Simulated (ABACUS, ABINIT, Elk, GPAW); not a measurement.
# ZnSe: equilibrium volume by level of theory

**What was measured.** The equilibrium volume of ZnSe (Stilleite) (F-43m) is reported as 22.75 Å³/atom (pmc:9320402, doi:10.3390/ma15145002). The runs below try to reproduce it.

The structure is cubic, space group F-43m (No. 216). The conventional cell has a = 5.668 Å, b = 5.668 Å, c = 5.668 Å, α = 90.00°, β = 90.00°, γ = 90.00°. Se (site symmetry -43m) has 4 Zn at 2.45 Å as nearest neighbours. Zn (site symmetry -43m) is surrounded by 4 Se at 2.45 Å.

```csv
rung,level,program and potentials,cutoff (eV),k mesh,smearing,task,core time,chip,equilibrium volume (Å³/atom),miss,notes
GGA + dispersion,RPBE+D4,"GPAW, the program's PAW data sets (release 1.2.1) made for this functional",600,7 × 7 × 7,fermi-dirac 0.05,equation of state,31 s,AMD EPYC 9R45 Zen 5,22.54,-0.9 %,-
GGA,PBEsol,"ABACUS, unnamed-code NC PBE, plane waves",1184,6 × 6 × 6,fermi-dirac 0.05,relaxation of cell and atoms,-,Intel Xeon 6975P-C Granite Rapids,22.26,-2.2 %,potentials made for PBE
GGA + dispersion,PBE+D4,"GPAW, GPAW PAW data sets (gpaw-data 1.2.1)",600,7 × 7 × 7,fermi-dirac 0.05,equation of state,72 s,Arm Neoverse V2,22.66,-0.4 %,-
GGA,rPW86PBE,"ABACUS, unnamed-code NC PBE, plane waves",1184,6 × 6 × 6,fermi-dirac 0.05,relaxation of cell and atoms,-,AMD EPYC 7R13 Zen 3,24.41,+7.3 %,potentials made for PBE
GGA,PBE,"ABINIT, PseudoDojo NC SR PBE v0.4.1 standard",1061,6 × 6 × 6,fermi-dirac 0.05,relaxation of cell and atoms,-,Arm Neoverse V2,23.56,+3.6 %,-
LDA,LDA,"ABINIT, PseudoDojo NC SR LDA v0.4.1 standard",1170,6 × 6 × 6,fermi-dirac 0.05,relaxation of cell and atoms,-,Arm Neoverse V1,21.57,-5.2 %,-
LDA,LDA,"Elk, all-electron APW+lo, large basis",-,8 × 8 × 8,fermi-dirac 0.05,equation of state,-,Arm Neoverse V2,21.58,-5.1 %,-
```

Times are single runs on shared hosts and different chips, so they are rough; meshes, cutoffs and the tasks' sizes weigh on the time. All rows: no spin polarisation. Smearing widths are in eV. Meshes differ between rows, which moves values too. Meshes are those of the run's cell of 2 atoms unless a note names another. Relaxations start from the cell shown or near it and stop with a little pressure left. Misses use the values as printed. Runs on faulty files, with rough fits or with known faults for this quantity aren't shown. No row holds spin-orbit coupling.

By rung: LDA 21.57 to 21.58; GGA + dispersion 22.54 to 22.66; GGA 22.26 to 24.41 (Å³/atom). Measured: 22.75 Å³/atom (pmc:9320402, doi:10.3390/ma15145002). Closest is PBE+D4 (-0.4 %), and PBE misses by +3.6 % on plain settings. The runs are for a static lattice, while measurements hold temperature and zero-point motion.

The equilibrium volume of ZnSe follows the treatment of exchange and correlation. LDA overbinds the polar covalent Zn-Se bonds, and the close match between its all-electron and pseudopotential volumes points to the functional, not the core treatment, as the main source of that error. Gradient corrections favour inhomogeneous densities and so lengthen the bonds. PBE overshoots the measured volume, while PBEsol, with its weaker gradient enhancement of exchange, stays below it. The largest volume, 24.41 Å³/atom, comes from rPW86PBE, whose strongly repulsive exchange was designed to be paired with nonlocal van der Waals correlation, which is absent here.

PBE+D4 lies well below plain PBE, as expected from an added attraction between polarisable ions. Its close agreement with experiment may reflect real dispersion, but also compensation for PBE's underbinding at bonding distances. RPBE+D4 lands nearby although RPBE exchange is more repulsive than that of PBE, probably because the D4 damping is fitted to each functional. Good volumes therefore don't establish how much dispersion contributes to cohesion in ZnSe.
